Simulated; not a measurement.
# All-electron card of Ti₂Pd

```
Ti Pd
1.0
    -1.54500    1.54500    5.02700
     1.54500   -1.54500    5.02700
     1.54500    1.54500   -5.02700
Ti Pd
2 1
Direct
  0.34000 0.34000 0.00000
  0.66000 0.66000 0.00000
  0.00000 0.00000 0.00000
```

Atom numbers follow the list: Ti1, Ti2, Pd3.

The cell is COD entry 1522585, as deposited and not checked against the literature; nothing was relaxed.

Spin polarisation is left out, and whether a magnetic state lies lower isn't shown here.

Level of theory: DFT, PBE, all-electron LAPW, scalar-relativistic.

Settings: a Γ-centred 16×16×16 k mesh, Fermi–Dirac smearing of 0.05 eV, basis error target 0.5 meV/atom, no spin polarisation.

```yaml
Density_of_states_at_the_Fermi_level_0.2_eV_bin: 1.99 states/eV per cell
Löwdin_charges_with_0.63_e_of_the_cell_spilling_out_of_the_atomic_basis_so_their_sizes_and_signs_hang_on_that_basis: Ti1 -0.08, Pd3 0.78 e
Largest_force: 0.01430 Ha/bohr on Ti1
Volume_per_atom: 16.00 Å³
```

Task: Give the computed value. Stress xx, yy, zz (compression positive).

Result: 3.03, 3.03, 1.63 GPa.

Task: Give the computed value. Band gap.

Result: none: bands cross the Fermi level, a metal.

Task: Pressure at this cell: what does the calculation give?

Result: 2.56 GPa.

The run behind this (3 atoms in its input) took 2.4 min of wall time on one thread (processor not recorded). Command: `dft run input.yaml --threads 1 --pin off --max-ram 3072MiB --backend cpu --events-out ev --progress --plain --runs-dir out`. The program was a development build.
